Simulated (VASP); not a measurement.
# CsH (Fm-3m) in VASP: density of states with PBE

Aim: the density of states of CsH with PBE.

All numbers are computed with VASP 6.6.1; they aren't measurements. Logs are shortened: lines on timing, memory, paths and dates and some standing lists are left out, and cuts for length are marked.

### 1 Starting point

It takes space group Fm-3m (No. 225, cubic). Conventional cell: a = 6.433 Å, b = 6.433 Å, c = 6.433 Å, α = 90.00°, β = 90.00°, γ = 90.00°. Cs (site symmetry m-3m) has 6 H at 3.22 Å as nearest neighbours. H (site symmetry m-3m) has 6 Cs at 3.22 Å as nearest neighbours.

### 2 Density of states, PBE

Input file POSCAR:

```
CsH
1.0
    0.0000000000      3.2165043114      3.2165043114
    3.2165043114      0.0000000000      3.2165043114
    3.2165043114      3.2165043114      0.0000000000
Cs H
1 1
Direct
    0.0000000000      0.0000000000      0.0000000000
    0.5000000000      0.5000000000      0.5000000000
```

Input file INCAR.step1:

```
  PREC = Accurate
  ENCUT = 520
  EDIFF = 1E-6
  ISMEAR = 0
  SIGMA = 0.02
  LREAL = False
  LASPH = True
  NELM = 80
  ALGO = Normal
  ISIF = 2
  LWAVE = False
  LCHARG = True
  GGA = PE
  NBANDS = 12
```

Input file KPOINTS.step1:

```
regular mesh
0
Gamma
  8 8 8
```

Input file INCAR.step2:

```
  PREC = Accurate
  ENCUT = 520
  EDIFF = 1E-6
  ISMEAR = -5
  SIGMA = 0.02
  LREAL = False
  LASPH = True
  NELM = 80
  ALGO = Normal
  ISIF = 2
  LWAVE = False
  LCHARG = False
  GGA = PE
  LORBIT = 11
  NEDOS = 1001
  ICHARG = 11
```

Input file KPOINTS.step2:

```
regular mesh
0
Gamma
  12 12 12
```

Potentials or basis: VASP PAW PBE potentials, release 64 (Cs_sv, H).

Command:

```bash
> cat potpaw_PBE.64/Cs_sv/POTCAR potpaw_PBE.64/H/POTCAR > POTCAR
> cp INCAR.step1 INCAR
> cp KPOINTS.step1 KPOINTS
> mpirun -np 1 vasp_std > vasp.out
> cp INCAR.step2 INCAR
> cp KPOINTS.step2 KPOINTS
> mpirun -np 1 vasp_std > vasp.out
```

OUTCAR:

```text
PREC = Accurate
   ENCUT = 520
   EDIFF = 1E-6
   ISMEAR = -5
   LREAL = False
   LASPH = True
   NELM = 80
   ISIF = 2
   GGA = PE
   LORBIT = 11
   ICHARG = 11

 ion  position               nearest neighbor table
   1  0.000  0.000  0.000-
   2  0.500  0.500  0.500-

  LATTYP: Found a face centered cubic cell.
 ALAT       =     6.4330086228

  Lattice vectors:

 A1 = (   0.0000000000,   3.2165043114,   3.2165043114)
 A2 = (   3.2165043114,   0.0000000000,   3.2165043114)
 A3 = (   3.2165043114,   3.2165043114,   0.0000000000)

Analysis of symmetry for initial positions (statically):
=====================================================================
 Subroutine PRICEL returns:
 Original cell was already a primitive cell.

 Routine SETGRP: Setting up the symmetry group for a
 face centered cubic supercell.

 Subroutine GETGRP returns: Found 48 space group operations
 (whereof 48 operations were pure point group operations)
 out of a pool of 48 trial point group operations.

The static configuration has the point symmetry O_h .

Analysis of symmetry for dynamics (positions and initial velocities):
=====================================================================
 Subroutine PRICEL returns:
 Original cell was already a primitive cell.

 Routine SETGRP: Setting up the symmetry group for a
 face centered cubic supercell.

 Subroutine GETGRP returns: Found 48 space group operations
 (whereof 48 operations were pure point group operations)
 out of a pool of 48 trial point group operations.

The dynamic configuration has the point symmetry O_h .

 Subroutine INISYM returns: Found 48 space group operations
 (whereof 48 operations are pure point group operations),
 and found     1 'primitive' translations

----------------------------------------------------------------------------------------

                                     Primitive cell

  volume of cell :      66.5553

  direct lattice vectors                    reciprocal lattice vectors
     0.000000000  3.216504311  3.216504311    -0.155448260  0.155448260  0.155448260
     3.216504311  0.000000000  3.216504311     0.155448260 -0.155448260  0.155448260
     3.216504311  3.216504311  0.000000000     0.155448260  0.155448260 -0.155448260

  length of vectors
     4.548824021  4.548824021  4.548824021     0.269244285  0.269244285  0.269244285

  position of ions in fractional coordinates (direct lattice)
     0.000000000  0.000000000  0.000000000
     0.500000000  0.500000000  0.500000000

  ion indices of the primitive-cell ions
   primitive index   ion index
                 1           1
                 2           2

----------------------------------------------------------------------------------------

 KPOINTS: regular mesh

Automatic generation of k-mesh.
 Grid dimensions read from file:
 generate k-points for:   12   12   12

 Generating k-lattice:

  Cartesian coordinates                     Fractional coordinates (reciprocal lattice)
    -0.012954022  0.012954022  0.012954022     0.083333333  0.000000000  0.000000000
     0.012954022 -0.012954022  0.012954022     0.000000000  0.083333333  0.000000000
     0.012954022  0.012954022 -0.012954022     0.000000000  0.000000000  0.083333333

  Length of vectors
     0.022437024  0.022437024  0.022437024

  Shift w.r.t. Gamma in fractional coordinates (k-lattice)
     0.000000000  0.000000000  0.000000000

 TETIRR: Found    247 inequivalent tetrahedra from    10368

 Subroutine IBZKPT returns following result:
 ===========================================

 Found     72 irreducible k-points:

 Following reciprocal coordinates:
            Coordinates               Weight
  0.000000  0.000000  0.000000      1.000000
  0.083333  0.000000  0.000000      8.000000
  0.166667  0.000000  0.000000      8.000000
  0.250000  0.000000  0.000000      8.000000
  0.333333  0.000000  0.000000      8.000000
  0.416667  0.000000  0.000000      8.000000
[... 16 lines left out ...]
  0.500000  0.166667  0.000000     24.000000
 -0.416667  0.166667  0.000000     24.000000
 [... further k-points ...]
   k-points           NKPTS =     72   k-points in BZ     NKDIM =     72   number of bands    NBANDS=      9
   number of dos      NEDOS =   1001   number of ions     NIONS =      2
   total plane-waves  NPLWV =  46656
   dimension x,y,z NGX =    36 NGY =   36 NGZ =   36
   dimension x,y,z NGXF=    72 NGYF=   72 NGZF=   72
   ions per type =               1   1
   NGX,Y,Z   is equivalent  to a cutoff of  13.16, 13.16, 13.16 a.u.
   NGXF,Y,Z  is equivalent  to a cutoff of  26.31, 26.31, 26.31 a.u.
 SYSTEM =  unknown system
   PREC   = accura    normal or accurate (medium, high low for compatibility)
   ISTART =      0    job   : 0-new  1-cont  2-samecut
   ICHARG =     11    charge: 1-file 2-atom 10-const
   ISPIN  =      1    spin polarized calculation?
   LNONCOLLINEAR =      F non collinear calculations
   LSORBIT =      F    spin-orbit coupling
   LASPH  =      T    aspherical Exc in radial PAW
   ENCUT  =  520.0 eV  38.22 Ry    6.18 a.u.   8.46  8.46  8.46*2*pi/ulx,y,z
   NELM   =     80;   NELMIN=  2; NELMDL=  0     # of ELM steps
   EDIFF  = 0.1E-05   stopping-criterion for ELM
   LREAL  =      F    real-space projection
   EDIFFG = 0.1E-04   stopping-criterion for IOM
   NSW    =      0    number of steps for IOM
   IBRION =     -1    ionic relax: 0-MD 1-quasi-New 2-CG
   NFREE  =      0    steps in history (QN), initial steepest desc. (CG)
   ISIF   =      2    stress and relaxation
   ISYM   =      2    0-nonsym 1-usesym 2-fastsym
   POTIM  = 0.5000    time-step for ionic-motion
   TEBEG  =    0.0;   TEEND  =   0.0 temperature during run
   PSTRESS=    0.0 pullay stress
   NELECT =      10.0000    total number of electrons
   NUPDOWN=      -1.0000    fix difference up-down
   EMIN   =  10.00;   EMAX   =-10.00  energy-range for DOS
   EFERMI =   0.00;   METHOD = LEGACY
   ISMEAR =    -5;   SIGMA  =   0.02  broadening in eV -4-tet -1-fermi 0-gaus
   EFERMI_NEDOS =   21; number of points for ismear=-14 and -15
   IALGO  =     38    algorithm
   IMIX   =      4    mixing-type and parameters
     AMIX     =   0.40;   BMIX     =  1.00
     AMIX_MAG =   1.60;   BMIX_MAG =  1.00
  volume/ion in A,a.u.               =      33.28       224.57
  Fermi-wavevector in a.u.,A,eV,Ry     =   0.870323  1.644673 10.305909  0.757463
  Thomas-Fermi vector in A             =   1.989272
   LORBIT       =     11    0 simple, 1 ext, 2 COOP (PROOUT), +10 PAW based schemes
   GGA     = PE    functional components
   LHFCALC =     F    Hartree Fock is set to
   AEXX    =    0.0000 exact exchange contribution
   IVDW    =     0    specifies the selected vdW correction
   LEPSILON=     F    determine dielectric tensor
   LRPA    =     F    only Hartree local field effects (RPA)
 non-spin polarized calculation
 Fermi weights with tetrahedron method with Bloechl corrections
  energy-cutoff  :      520.00
  volume of cell :       66.56
 maximum number of plane-waves:      1820
 NGX is ok and might be reduce to    36

 number of electron      10.0000000 magnetization

 Free energy of the ion-electron system (eV)
  ---------------------------------------------------
  ext. energy  EPLUGINS =         0.00000000
  ---------------------------------------------------
  free energy    TOTEN  =        -4.55161829 eV

  energy without entropy =       -4.55161829  energy(sigma->0) =       -4.55161829

 E-fermi :  -0.0029     XC(G=0):  -7.1107

 val. band max:       -0.0140360505   @ k =   0.5000   0.0000   0.0000
 cond. band min:       2.3285140815   @ k =   0.5000   0.0000   0.0000
 fundamental gap:      2.3425501320
 Fermi energy:        -0.0029076200

 k-point     1 :       0.0000    0.0000    0.0000
  band No.  band energies     occupation
      1     -21.4413      2.00000
      2      -7.9302      2.00000
      3      -7.9302      2.00000
      4      -7.9302      2.00000
      5      -1.6601      2.00000
      6       5.2113      0.00000
      7       5.2113      0.00000
      8       5.2113      0.00000
      9       5.7711      0.00000

 k-point     2 :       0.0833    0.0000    0.0000
  band No.  band energies     occupation
      1     -21.4368      2.00000
      2      -7.9892      2.00000
      3      -7.9361      2.00000
      4      -7.9361      2.00000
      5      -1.5573      2.00000
      6       4.9957      0.00000
      7       5.2687      0.00000
      8       5.2687      0.00000
      9       5.6703      0.00000

 k-point     3 :       0.1667    0.0000    0.0000
  band No.  band energies     occupation
      1     -21.4243      2.00000
      2      -8.1433      2.00000
      3      -7.9520      2.00000
      4      -7.9520      2.00000
      5      -1.2779      2.00000
      6       4.3747      0.00000
      7       5.3536      0.00000
      8       5.3536      0.00000
      9       5.6729      0.00000

 k-point     4 :       0.2500    0.0000    0.0000
  band No.  band energies     occupation
      1     -21.4071      2.00000
      2      -8.3398      2.00000
      3      -7.9736      2.00000
      4      -7.9736      2.00000
      5      -0.8925      2.00000
      6       3.6468      0.00000
      7       5.2478      0.00000
      8       5.2478      0.00000
      9       5.8885      0.00000
[... 205 lines left out ...]
 k-point    22 :       0.4167    0.1667    0.0000
  band No.  band energies     occupation
      1     -21.3759      2.00000
      2      -8.5361      2.00000
      3      -8.0897      2.00000
      4      -8.0595      2.00000
      5      -0.4983      2.00000
      6       3.1720      0.00000
      7       4.5010      0.00000
      8       5.4147      0.00000
      9       6.4617      0.00000

 k-point    23 :       0.5000    0.1667    0.0000
  band No.  band energies     occupation
      1     -21.3669      2.00000
      2      -8.6110      2.00000
      3      -8.1275      2.00000
      4      -8.0578      2.00000
      5      -0.3150      2.00000
      6       2.8792      0.00000
      7       4.6241      0.00000
      8       5.2344      0.00000
      9       6.8348      0.00000

 k-point    24 :      -0.4167    0.1667    0.0000
  band No.  band energies     occupation
      1     -21.3658      2.00000
      2      -8.6189      2.00000
      3      -8.1518      2.00000
      4      -8.0422      2.00000
      5      -0.2488      2.00000
      6       2.8034      0.00000
      7       4.6264      0.00000
      8       5.1476      0.00000
      9       7.3754      0.00000

 [... further k-points ...]

------------------------ aborting loop because EDIFF is reached ----------------------------------------

  FORCE on cell =-STRESS in cart. coord.  units (eV):
  Direction    XX          YY          ZZ          XY          YZ          ZX
  --------------------------------------------------------------------------------------
  -------------------------------------------------------------------------------------
  Total        0.0079217      0.0079217      0.0079217      0.0000000      0.0000000      0.0000000
  in kB        0.1906986      0.1906986      0.1906986      0.0000000      0.0000000      0.0000000
  external PRESSURE =       0.1906986 kB  Pullay stress =       0.0000000 kB

 VOLUME and BASIS-vectors are now :
 -----------------------------------------------------------------------------
  energy-cutoff  :      520.00
  volume of cell :       66.56
      direct lattice vectors                 reciprocal lattice vectors
     0.000000000  3.216504311  3.216504311    -0.155448260  0.155448260  0.155448260
     3.216504311  0.000000000  3.216504311     0.155448260 -0.155448260  0.155448260
     3.216504311  3.216504311  0.000000000     0.155448260  0.155448260 -0.155448260

 POSITION                                       TOTAL-FORCE (eV/Angst)
 -----------------------------------------------------------------------------------
      0.00000      0.00000      0.00000         0.000000     -0.000000     -0.000000
      3.21650      3.21650      3.21650        -0.000000      0.000000      0.000000
 -----------------------------------------------------------------------------------
    total drift:                                0.000000      0.000000      0.000000

  FREE ENERGIE OF THE ION-ELECTRON SYSTEM (eV)
  ---------------------------------------------------
  free  energy   TOTEN  =        -4.5516182875 eV

  energy  without entropy=       -4.5516182875  energy(sigma->0) =       -4.55161829

 total charge

# of ion       s       p       d       tot
------------------------------------------
    1        1.839   4.698   0.032   6.569
    2        0.486   0.000   0.000   0.486
--------------------------------------------------
tot          2.325   4.699   0.032   7.055
```

It took 52 s on 1 thread of Intel Xeon Platinum 8488C (Sapphire Rapids), shared host; peak memory 0.21 GiB.

What came out:

```yaml
Valence_electrons_inside_the_program's_atomic_spheres: Cs 6.57; H 0.49
```

Levels at points of the mesh, in eV from the valence-band top:
```
           k point  band 3  band 4  band 5  band 6  band 7  band 8
(0.00, 0.00, 0.00)   -7.92   -7.92   -1.65    5.23    5.23    5.23
(0.50, 0.00, 0.00)   -8.00   -8.00    0.00    2.34    4.79    4.79
(0.50, 0.50, 0.00)   -8.17   -8.17   -1.08    3.24    5.61    7.86
```

States per cell in windows of 1 eV (zero at the valence-band top; states under -8 eV left out):
```
from (eV)  total  Cs1_d  Cs1_p  H2_s  Cs1_s  H2_p  H2_d
     -8.0   0.65   0.00   0.52  0.00   0.00  0.00  0.00
     -7.0   0.00   0.00   0.00  0.00   0.00  0.00  0.00
     -6.0   0.00   0.00   0.00  0.00   0.00  0.00  0.00
     -5.0   0.00   0.00   0.00  0.00   0.00  0.00  0.00
     -4.0   0.00   0.00   0.00  0.00   0.00  0.00  0.00
     -3.0   0.00   0.00   0.00  0.00   0.00  0.00  0.00
     -2.0   0.16   0.00   0.00  0.03   0.00  0.00  0.00
     -1.0   1.83   0.03   0.09  0.45   0.01  0.00  0.00
      0.0   0.00   0.00   0.00  0.00   0.00  0.00  0.00
      1.0   0.00   0.00   0.00  0.00   0.00  0.00  0.00
      2.0   0.26   0.03   0.00  0.00   0.01  0.00  0.00
      3.0   1.56   0.22   0.03  0.01   0.03  0.00  0.00
      4.0   2.11   0.34   0.09  0.01   0.02  0.00  0.00
      5.0   1.84   0.41   0.03  0.01   0.01  0.01  0.00
      6.0   1.31   0.30   0.02  0.03   0.01  0.00  0.00
      7.0   0.91   0.21   0.02  0.04   0.01  0.00  0.00
```

The run has no spin-orbit coupling, so splittings on Cs are missing.
